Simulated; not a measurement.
**LaNiSnH2: what a change of hamiltonian.hubbard does**

Level of theory: PBE, no spin polarisation, scalar-relativistic; plane waves to 420 eV (PAW set soft_2), k-mesh 9×9×4. These are the settings of the reference run.

Cell:

```
H La Ni Sn
1.0
     4.44444    0.00000    0.00000
    -2.22222    3.84900    0.00000
     0.00000    0.00000    8.72743
H La Ni Sn
4 2 2 2
Direct
  0.33333 0.66667 0.56682
  0.66667 0.33333 0.43318
  0.33333 0.66667 0.93318
  0.66667 0.33333 0.06682
  0.00000 0.00000 0.00000
  0.00000 0.00000 0.50000
  0.66667 0.33333 0.25000
  0.33333 0.66667 0.75000
  0.33333 0.66667 0.25000
  0.66667 0.33333 0.75000
```

The reference run of this cell is solved again as a single point with these keys changed:

| key | reference run | changed run |
| --- | --- | --- |
| hamiltonian.hubbard | not typed | {sites: [{species: La, l: f, u_eff: 4.0}], double_counting: fll} |

**Question.** How far do the results move?

**Answer.** 

```
            quantity  reference run  changed run
      pressure (GPa)            0.0          0.6
largest force (eV/Å)           0.00         0.03
gap on the mesh (eV)           0.00         0.00
```

The Hamiltonian isn't the same, so energies aren't compared. It took 11 iterations.

Caveats: the reference run: a metal with Cr, Mn, Fe, Co or Ni was run without spin, and may be magnetic; a single point, atoms not relaxed again; a change of U can also leave the f or d shell in another state.

Time and hardware: of two timed runs behind this (inputs of 10 atoms), the shorter took 5.9 s of wall time and the longer 23 s, on 8 threads of Arm Neoverse V1. Of these: PBE cell relaxation, 23 s. Launch command: `dft run input.yaml --threads 8 --pin off --max-ram 14336MiB --backend cpu --events-out ev --progress --plain --runs-dir out`. The hosts were shared, and the program was a development build.
